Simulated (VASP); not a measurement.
Nb2N in VASP: the effect of strain

The system is Nb2N.

```
Nb N
1.0
     3.15742    0.03157    0.00000
    -1.55137    2.71862    0.00000
     0.00000    0.00000    4.85669
Nb N
2 1
Direct
  0.33333 0.66667 0.74758
  0.66667 0.33333 0.25242
  0.00000 0.00000 0.50000
```

The cell comes from a database or a generator and needn't be the stable form of this composition.

The cell isn't the ideal one: strain = 0.02.

Alike in all runs:

| Quantity | Value |
| --- | --- |
| Program | VASP 6.6.1 |
| Task | single point |
| Functional | PBE |
| Potentials or basis | VASP PAW PBE potentials, release 64 (Nb_sv, N) |
| Cutoff | 520 eV |
| k mesh | 10 × 10 × 6 |
| Occupations | fermi-dirac, width 0.05 eV |
| Spin | no spin polarisation |
| Strain kind | shear_xy |
| Monkhorst-Pack mesh | yes |
| Further INCAR settings | ALGO = Fast; EDIFF = 1e-06 |

```csv
strain,pressure (GPa),largest force (eV/Å)
0.02,-3.7,0.23
0.04,?,?
-0.04,-3.5,0.17
```

Task: What does the run with strain 0.04 give?

Result: Pressure -3.4 GPa; largest force 0.20 eV/Å.

Run times: 3 timed runs behind this (PBE single point; inputs of 3 atoms) took 12 to 17 min of wall time each, on one MPI rank of AMD EPYC 7R43 (Zen 3). Launch command: `mpirun -np 1 vasp_std > vasp.out`. The hosts were shared, so the times are rough.
